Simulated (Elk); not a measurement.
## Fe under changes of volume

One of the cells (12.457 Å³/atom); the others are scaled copies at fixed shape and fractional positions:

```
Fe
1.0
     0.00000    1.83988    1.83988
     1.83988    0.00000    1.83988
     1.83988    1.83988    0.00000
Fe
1
Direct
  0.00000 0.00000 0.00000
```

This isn't the form of Fe at room conditions, which is bcc.

| Property | Result |
| --- | --- |
| Program | Elk 11.2.3 (patched build) |
| Functional | PBE |
| Potentials or basis | APW+lo with extra local orbitals |
| rgkmax | 8 |
| k mesh | 12 × 12 × 12 |
| Occupations | fermi-dirac, width 0.05 eV |
| Spin | collinear spin, ferromagnetic start |
| Seed fields in the spheres | [3.0] a.u. |

| volume (Å³/atom) | energy over the lowest point (meV/atom) | moment (μB per cell) |
| --- | --- | --- |
| 11.480 | 8.03 | 2.41 |
| 11.724 | ? | ? |
| 11.968 | 0.00 | 2.54 |
| 12.457 | 8.54 | 2.66 |
| 12.701 | 18.05 | 2.69 |
| 12.945 | 31.76 | 2.70 |

What does the run at 11.724 Å³/atom give?

Energy over the lowest point 0.90 meV/atom; moment 2.49 μB per cell.

Worked out: A Birch-Murnaghan fit of order 3 (a polynomial in V^(-2/3)) to the other rows has its minimum at 11.96 Å³/atom with B0 = V·E''(V) = 131 GPa (rough, since the energies scatter). It gives 1.93 meV/atom at 11.724 Å³/atom, against the run's 0.90. A parabola through the other rows of the moment, of slope 0.298 μB per Å³/atom there, gives 2.48 μB, against the run's 2.49.

Energies are extrapolated to zero smearing.

Caveats: no other magnetic states were tried.

Run times: 6 timed runs behind this (PBE equation of state) took 18 to 20 s of wall time each (median 19 s), on 4 threads of AMD EPYC 9R45 (Zen 5). Launch command: `OMP_NUM_THREADS=4 elk`. The hosts were shared with other jobs.
